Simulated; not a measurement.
**Random displacements in InGa3N4**

Computed with DFT LDA, scalar-relativistic, plane waves, PAW. Settings: plane waves to 420 eV, k-mesh 12×12×4 (Γ-centred), Gaussian smearing 0.05 eV. No spin polarisation. Energies are free energies at this smearing, counted from the undisturbed cell; pressure is positive in compression.

The undisturbed cell (as given, not relaxed at this level, and it needn't be the usual structure):

```
In Ga N
1.0
     3.30561    0.00000    0.00000
    -1.65280    2.86274    0.00000
     0.00000    0.00000   10.82516
In Ga N
1 3 4
Direct
  0.00000 0.00000 0.99853
  0.66667 0.33333 0.25949
  0.66667 0.33333 0.73801
  0.00000 0.00000 0.49822
  0.66667 0.33333 0.07996
  0.66667 0.33333 0.55597
  0.00000 0.00000 0.31644
  0.00000 0.00000 0.79518
```

The atoms are displaced (Å, in the unstrained cell):

```tsv
atom	ux	uy	uz
In1	0.019	-0.041	0.023
Ga2	-0.002	-0.011	-0.045
Ga3	-0.005	0.009	-0.019
Ga4	0.014	0.016	0.034
N5	-0.025	0.006	0.042
N6	-0.022	0.031	-0.013
N7	0.027	0.001	-0.027
N8	-0.007	-0.012	0.006
```

The cell is not strained.

Q: What are the energy change, the stress and the forces?

A: ΔE = 16.4 meV/atom; stress (xx, yy, zz, yz, xz, xy; compression positive) (-11.20, -9.29, -8.66, -0.64, 0.49, 1.16) GPa; gap on the mesh 0.53 eV.
| atom | Fx (eV/Å) | Fy | Fz |
| --- | --- | --- | --- |
| In1 | -0.40 | 0.53 | -0.03 |
| Ga2 | 0.23 | 0.11 | 1.43 |
| Ga3 | -0.03 | -0.14 | 0.34 |
| Ga4 | -0.29 | 0.08 | -1.17 |
| N5 | 0.41 | -0.50 | -1.51 |
| N6 | 0.34 | -0.16 | 0.42 |
| N7 | -0.29 | -0.08 | 0.55 |
| N8 | 0.03 | 0.17 | -0.02 |

Cost: 1 run of about 1.5 core-minutes, on AMD EPYC 7R43 (Zen 3) (shared hosts).